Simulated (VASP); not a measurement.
# GaP (P6_3mc) in VASP: a series of runs, part 3 of 3

VASP 6.6.1. Earlier steps stand in the parts before.

**5. Dielectric tensor, PBEsol**

This run uses another cell than the first one, of 20.08 Å³/atom, 1.025 times its volume.

INCAR reads:

```
  PREC = Accurate
  ENCUT = 600
  EDIFF = 1E-8
  ISMEAR = 0
  SIGMA = 0.03
  LREAL = F
  LASPH = T
  NELM = 80
  ALGO = Fast
  ISIF = 2
  LWAVE = F
  LCHARG = F
  GGA = PS
  LEPSILON = T
  KPAR = 2
```

KPOINTS reads:

```
regular mesh
0
Gamma
  15 15 7
```

POSCAR reads:

```
GaP                                     
1.0
    3.8318552227      0.0000000000      0.0000000000
   -1.9159276113      3.3184839664      0.0000000000
    0.0000000000      0.0000000000      6.3160792102
  Ga              P             
     2     2
Direct
     0.6666666699999979    0.3333333300000021    0.5000455931835290
     0.3333333300000021    0.6666666699999979    0.0000455931835290
     0.6666666699999979    0.3333333300000021    0.8739544068164662
     0.3333333300000021    0.6666666699999979    0.3739544068164662
```

Potentials or basis: VASP PAW PBE potentials, release 64 (Ga_d, P).

Command:

```
> cat potpaw_PBE.64/Ga_d/POTCAR potpaw_PBE.64/P/POTCAR > POTCAR
> mpirun -np 2 vasp_std > vasp.out
```

OUTCAR:

```text
PREC = Accurate
   ENCUT = 600
   EDIFF = 1E-8
   ISMEAR = 0
   LREAL = F
   LASPH = T
   NELM = 80
   ISIF = 2
   GGA = PS
   LEPSILON = T

 ion  position               nearest neighbor table
   1  0.667  0.333  0.500-   4 2.35   4 2.35   4 2.35   3 2.36
   2  0.333  0.667  0.000-   3 2.35   3 2.35   3 2.35   4 2.36
   3  0.667  0.333  0.874-   2 2.35   2 2.35   2 2.35   1 2.36
   4  0.333  0.667  0.374-   1 2.35   1 2.35   1 2.35   2 2.36

  LATTYP: Found a hexagonal cell.
 ALAT       =     3.8318552227
 C/A-ratio  =     1.6483084154

  Lattice vectors:

 A1 = (   3.8318552227,   0.0000000000,   0.0000000000)
 A2 = (  -1.9159276113,   3.3184839664,   0.0000000000)
 A3 = (   0.0000000000,   0.0000000000,   6.3160792102)

Analysis of symmetry for initial positions (statically):
=====================================================================
 Subroutine PRICEL returns:
 Original cell was already a primitive cell.

 Routine SETGRP: Setting up the symmetry group for a
 hexagonal supercell.

 Subroutine GETGRP returns: Found 12 space group operations
 (whereof  6 operations were pure point group operations)
 out of a pool of 24 trial point group operations.

The static configuration has the point symmetry C_3v.
 The point group associated with its full space group is C_6v.

Analysis of symmetry for dynamics (positions and initial velocities):
=====================================================================
 Subroutine PRICEL returns:
 Original cell was already a primitive cell.

 Routine SETGRP: Setting up the symmetry group for a
 hexagonal supercell.

 Subroutine GETGRP returns: Found 12 space group operations
 (whereof  6 operations were pure point group operations)
 out of a pool of 24 trial point group operations.

The dynamic configuration has the point symmetry C_3v.
 The point group associated with its full space group is C_6v.

 Subroutine INISYM returns: Found 12 space group operations
[... 794 lines left out ...]
  ---------------------------------------------------
  ---------------------------------------------------
  free energy    TOTEN  =        -2.19037970 eV

  energy without entropy =       -2.19037970

------------------------ aborting loop because EDIFF is reached ----------------------------------------

--------------------------------------- Ionic step        2  -------------------------------------------

------------------------ aborting loop because EDIFF is reached ----------------------------------------

--------------------------------------- Ionic step        3  -------------------------------------------

 Free energy of the ion-electron system (eV)
  ---------------------------------------------------
  ---------------------------------------------------
  free energy    TOTEN  =        -2.28971631 eV

  energy without entropy =       -2.28971631

------------------------ aborting loop because EDIFF is reached ----------------------------------------

 PIEZOELECTRIC TENSOR FIELD DIRECTION 3  (e Angst)
 -----------------------------------------------------------------------------
     2.12948  0.00000  0.00000           (  0.04578  0.00000  0.00000)
     0.00000  2.12948  0.00000           (  0.00000  0.04578  0.00000)
     0.00000 -0.00000 -4.59507           (  0.00000  0.00000 -0.09255)

 PIEZOELECTRIC TENSOR FIELD DIRECTION 3  (C/m^2)
 -----------------------------------------------------------------------------
     0.42480  0.00000  0.00000
     0.00000  0.42480  0.00000
     0.00000 -0.00000 -0.91666

 MACROSCOPIC STATIC DIELECTRIC TENSOR (including local field effects in DFT)
 ------------------------------------------------------
          10.230027     0.000000     0.000000
           0.000000    10.230027    -0.000000
           0.000000     0.000000    10.661399
 ------------------------------------------------------

 PIEZOELECTRIC TENSOR (including local field effects)  for field in x, y, z        (e  Angst)
          XX          YY          ZZ          XY          YZ          ZX
  --------------------------------------------------------------------------------
  x    -0.00000     0.00000     0.00000     0.00000     0.00000     2.11533
  y     0.00000    -0.00000     0.00000    -0.00000     2.11533     0.00000
  z     2.12948     2.12948    -4.59507     0.00000    -0.00000     0.00000

 PIEZOELECTRIC TENSOR (including local field effects)  for field in x, y, z        (C/m^2)
          XX          YY          ZZ          XY          YZ          ZX
  --------------------------------------------------------------------------------
  x    -0.00000     0.00000     0.00000     0.00000     0.00000     0.42198
  y     0.00000    -0.00000     0.00000    -0.00000     0.42198     0.00000
  z     0.42480     0.42480    -0.91666     0.00000    -0.00000     0.00000

 BORN EFFECTIVE CHARGES (including local field effects) (in |e|, cummulative output)
 ---------------------------------------------------------------------------------
 ion    1
    1     2.00932     0.00000     0.00000
    2     0.00000     2.00932     0.00000
    3     0.00000     0.00000     2.18243
 ion    2
    1     2.00932     0.00000     0.00000
    2     0.00000     2.00932    -0.00000
    3     0.00000     0.00000     2.18243
 ion    3
    1    -2.00932    -0.00000     0.00000
    2    -0.00000    -2.00932     0.00000
    3    -0.00000     0.00000    -2.18243
 ion    4
    1    -2.00932    -0.00000    -0.00000
    2    -0.00000    -2.00932    -0.00000
    3     0.00000     0.00000    -2.18243
```

OSZICAR:

```text
N       E                     dE             d eps       ncg     rms          rms(c)
DAV:   1     0.251948461038E+03    0.25195E+03   -0.19145E+04  4770   0.264E+03
[... 13 lines left out ...]
RMM:   9    -0.228976463713E+01    0.14689E-03   -0.97321E-06  9904   0.158E-02    0.134E-03
RMM:  10    -0.228971516527E+01    0.49472E-04   -0.14885E-06  8952   0.556E-03    0.444E-04
RMM:  11    -0.228973652624E+01   -0.21361E-04   -0.17432E-07  8907   0.239E-03    0.245E-04
RMM:  12    -0.228971643760E+01    0.20089E-04   -0.83124E-07  9389   0.107E-03    0.441E-05
RMM:  13    -0.228971832481E+01   -0.18872E-05   -0.54141E-07  8902   0.457E-04    0.247E-05
RMM:  14    -0.228971708998E+01    0.12348E-05   -0.24817E-07  6716   0.237E-04    0.114E-05
RMM:  15    -0.228971631333E+01    0.77665E-06   -0.36515E-07  5491   0.166E-04    0.412E-06
```

Wall time 21 min (2 MPI ranks of Intel Xeon Platinum 8488C (Sapphire Rapids), shared host); peak memory 1.8 GiB.

What came out:

```yaml
Band_gap_on_the_k_mesh: 1.29 eV, direct
Electronic_dielectric_tensor_diagonal: 10.23, 10.23, 10.66
Born_charges_mean_of_the_diagonal: Ga +2.07; P -2.07 e
```

Electronic dielectric tensor:
```
10.23  0.00  0.00
 0.00 10.23  0.00
 0.00  0.00 10.66
```

Born effective charge tensors (e):
atom 1, Ga
```
2.01 0.00 0.00
0.00 2.01 0.00
0.00 0.00 2.18
```
atom 2, Ga
```
2.01 0.00 0.00
0.00 2.01 0.00
0.00 0.00 2.18
```
atom 3, P
```
-2.01  0.00  0.00
 0.00 -2.01  0.00
 0.00  0.00 -2.18
```
atom 4, P
```
-2.01  0.00  0.00
 0.00 -2.01  0.00
 0.00  0.00 -2.18
```

Caveat: the PAW data sets were made with another functional, which shifts forces and pressure a little; an odd mesh through Γ misses points on the zone boundary, where band edges often lie.

**6. The runs side by side**

```tsv
task	level	potentials or basis	cell	k mesh	by perturbation theory	monkhorst-Pack mesh	gap on the mesh (eV)
phonons	LDA	VASP PAW LDA potentials, release 64 (Ga_d, P)	P6_3mc, 19.59 Å³/atom	9 × 9 × 4	no	-	-
dielectric tensor	LDA	VASP PAW LDA potentials, release 64 (Ga_d, P)	P6_3mc, 19.6 Å³/atom	15 × 15 × 7	-	no	1.30
phonons	PBEsol	VASP PAW PBE potentials, release 64 (Ga_d, P)	P6_3mc, 20.08 Å³/atom	9 × 9 × 4	no	-	-
dielectric tensor	PBEsol	VASP PAW PBE potentials, release 64 (Ga_d, P)	P6_3mc, 20.08 Å³/atom	15 × 15 × 7	-	no	1.29
```

Alike in all rows: no spin polarisation; cutoff (eV) 600; smearing gaussian 0.03 eV.

Caveats: an odd mesh through Γ misses points on the zone boundary, where band edges often lie (some runs); the PAW data sets were made with another functional, which shifts forces and pressure a little (some runs).

Absolute energies hang on the potentials; compare differences alone.
